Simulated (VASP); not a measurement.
# GaAgS₂: transport in the constant relaxation-time approximation, 8 variants

GaAgS₂, I-42d (no. 122), 8 atoms in the cell.

| Functional | Variation | Dense mesh (KPOINTS_ELPH) | Electron mobility at 300 K (cm^2/(V s)) | Hole mobility at 300 K (cm^2/(V s)) | Electrons less holes for that mobility (10^18 cm^-3) | Holes less electrons for that mobility (10^18 cm^-3) | Seebeck coefficient under electron doping at 300 K (uV/K) | Time (s) |
|---|---|---|---|---|---|---|---|---|
| PBE | as recommended | 20 × 20 × 20 | 141 | 15 | 1.00 | 1.00 | -251 | 510 |
| PBEsol | as recommended | 20 × 20 × 20 | 149 | 16 | 1.00 | 1.00 | -245 | 479 |
| LDA | as recommended | 20 × 20 × 20 | 156 | 17 | 1.00 | 1.00 | -240 | 463 |
| r2SCAN | as recommended | 20 × 20 × 20 | 125 | 15 | 1.00 | 1.00 | -264 | 1450 |
| PBE | range of temperatures, another relaxation time | 20 × 20 × 20 | 70 | 8 | 1.00 | 1.00 | -251 | 556 |
| PBE | linear energy grid | 20 × 20 × 20 | 140 | 14 | 1.00 | 1.00 | -250 | 504 |
| PBE | band velocities written | 7 × 7 × 7 | 83 | 16 | 1.00 | 1.00 | -179 | 70 |
| PBE | carriers typed another way | 20 × 20 × 20 | 120 | 15 | 5.87 | 5.87 | -120 | 448 |

Limits: Conductivity, mobility and heat conductivity scale with the typed relaxation time, here the same at all temperatures, so the change of scattering with temperature is missing; runs without spin-orbit coupling miss its shifts and splittings of the bands, which are large with heavy elements; convergence in the dense mesh isn't shown: a finer one can change the values by tens of percent, and electrons in a sharp valley severalfold.

## Input of the first row

INCAR:
```
SYSTEM = GaAgS2
PREC = Accurate
ENCUT = 380
EDIFF = 1E-8
LREAL = .False.
LASPH = .True.
LWAVE = .False.
LCHARG = .False.
ALGO = Normal
NELM = 100
ISMEAR = 0
SIGMA = 0.01
EFERMI = MIDGAP
GGA = PE
ELPH_MODE = TRANSPORT
ELPH_SCATTERING_APPROX = CRTA
TRANSPORT_RELAXATION_TIME = 1E-14
ELPH_ISMEAR = -24
ELPH_SELFEN_TEMPS = 200 300 400 600 800
ELPH_SELFEN_CARRIER_DEN = -1e20 -1e19 -1e18 -1e17 1e17 1e18 1e19 1e20
TRANSPORT_NEDOS = 2001
ELPH_FERMI_NEDOS = 2001
KPAR = 4
```

KPOINTS:
```
k-points
0
Gamma
  5 5 5
```

KPOINTS_ELPH:
```
Automatic mesh
0
Gamma
  20 20 20
  0 0 0
```

POSCAR:
```
GaAgS2
1.0
   -2.8770000000      2.8770000000      5.1475000000
    2.8770000000     -2.8770000000      5.1475000000
    2.8770000000      2.8770000000     -5.1475000000
Ag Ga S
2 2 4
Direct
    0.7500000000      0.2500000000      0.5000000000
    0.0000000000      0.0000000000      0.0000000000
    0.2500000000      0.7500000000      0.5000000000
    0.5000000000      0.5000000000      0.0000000000
    0.1790000000      0.6250000000      0.0540000000
    0.8750000000      0.8210000000      0.4460000000
    0.5710000000      0.1250000000      0.9460000000
    0.3750000000      0.4290000000      0.5540000000
```

Commands:
```
cat potpaw_PBE.64/Ag/POTCAR potpaw_PBE.64/Ga_d/POTCAR potpaw_PBE.64/S/POTCAR > POTCAR
mpirun -np 4 vasp_std > vasp.out
```

Changes of the last row against the first:
```
- ELPH_SELFEN_CARRIER_DEN = -1e20 -1e19 -1e18 -1e17 1e17 1e18 1e19 1e20
+ ELPH_SELFEN_CARRIER_PER_CELL = -0.05 -0.01 -0.001 0.001 0.01 0.05
```

VASP 6.6.1 took 510 s on 4 cores (Intel Xeon 6975P-C (Granite Rapids)), a shared host.
